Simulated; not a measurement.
Charge transition levels of the H interstitial in SiO₂, term by term

Computed with DFT PBE, scalar-relativistic, plane waves, PAW. (420 eV cutoff, 2×2×2 k-mesh, shifted by half a step, Gaussian smearing of 0.01 eV, collinear spin in charge 0 alone)

Host crystal, relaxed:

```
Si O
1.0
     5.02004    0.00000    0.00000
    -2.51002    4.34748    0.00000
     0.00000    0.00000    5.50947
Si O
3 6
Direct
  0.52347 0.52347 0.00000
  0.00000 0.47653 0.66667
  0.47653 0.00000 0.33333
  0.25576 0.41446 0.79457
  0.58554 0.84130 0.12791
  0.15870 0.74424 0.46124
  0.41446 0.25576 0.20543
  0.74424 0.15870 0.53876
  0.84130 0.58554 0.87209
```

The H interstitial was set at (0.000, 0.333, 0.167) of the host cell, in a supercell of 27 sites (361 Å³), relaxed at fixed cell in each charge q, from a start with the atoms near it displaced at random. In charges +1, -1 some atom moved by up to 1.5 Å, so the relaxed defect can differ in kind from the start: near the site, 2 O at 2.31 Å, 2 O at 2.34 Å, 2 O at 2.42 Å, 2 Si at 2.48 Å became 1 O at 1.01 Å (charge +1); 1 Si at 1.52 Å (charge -1). The host's Kohn–Sham gap is 5.68 eV and its static dielectric constant 4.6 (mean). For each charge: the supercell's free energy over the neutral one with q electrons exchanged at the valence band top, F(q) − F(0) + qE_v; the image-charge term; and the term that aligns the potential far from the defect with the host's.

| q | F(q) − F(0) + qE_v (eV) | image charge (eV) | alignment (eV) |
| --- | --- | --- | --- |
| +1 | -4.913 | 0.626 | -0.079 |
| 0 | 0.000 | 0.000 | 0.000 |
| -1 | 2.741 | 0.626 | -0.098 |

Question: Add the terms and find the levels between neighbouring charges, ε(q/q′) = [A(q′) − A(q)]/(q − q′), with and without the two corrections.

Answer: A(q): -4.367 eV for +1, 0.000 eV for 0, 3.269 eV for -1.
| level | corrected (eV over E_v) | uncorrected (eV) |
| --- | --- | --- |
| (+1/0) | 4.37 | 4.91 |
| (0/-1) | 3.27 | 2.74 |

As a check, a point charge in a simple cubic cell of this volume has q²αe²/(2εL) = 0.619 q² eV (e² = 14.40 eV Å, α = 2.837, L = 7.12 Å); the shape of the real cell and the anisotropy of ε can change it somewhat. The term grows as q², so it pushes donor levels down and acceptor levels up.

Question: Which of these charges is lowest with the Fermi level at the valence band top, at mid-gap and at the conduction band bottom?

Answer: The line A(q) + qE_F that lies lowest gives the charge: +1 at E_F = 0.00 eV, +1 at E_F = 2.84 eV, -1 at E_F = 5.68 eV. The level (+1/0) lies above (0/-1), so charge 0 is never the lowest: a negative-U pattern, with a direct (+1/-1) level at 3.82 eV. Charges beyond those computed could lie lower near the band edges.

Question: The neutral defect forms at 2.67 eV with atoms taken from and returned to the elements. What are the formation energies at those three Fermi levels, and what share of sites would hold the defect at 1200 K with E_F at mid-gap, if the host still stood at that temperature?

Answer: E_f = E_f(0) + A(q) + qE_F = -1.70, 1.14, 0.25 eV. In the dilute limit the share is exp(−E_f/k_BT) = exp(−1.141/0.1034) = 1.6×10⁻⁵, leaving out degeneracy and vibrational entropy. A negative value marks a Fermi level that can't be reached at these chemical potentials: the defect would form first and pull it back. This is the H-rich limit; a poorer supply of H, or a competing compound of it, raises E_f. The small cell and the narrow Kohn–Sham gap leave errors of tenths of an eV or more, which change the share by orders of magnitude.

Time and hardware: 7 of the runs behind this (inputs of 2 to 28 atoms) took 1.4 to 80 s of wall time each (median 39 s), on 1 to 4 threads of Intel Xeon Platinum 8259CL (Skylake/Cascade Lake) or Intel Xeon Platinum 8375C (Ice Lake), where recorded. Among them: PBE single point (27 atoms), 3.3 s on 4 threads; PBE relaxation (3 runs, 28 atoms), 60 to 80 s each on 4 threads. Launch command of the longest: `dft run input.yaml --threads 4 --pin off --max-ram 10240MiB --backend cpu --events-out ev --progress --plain --runs-dir out`. The times give a sense of scale, and aren't a controlled comparison. Some machines were shared with other jobs. The program was a development build.
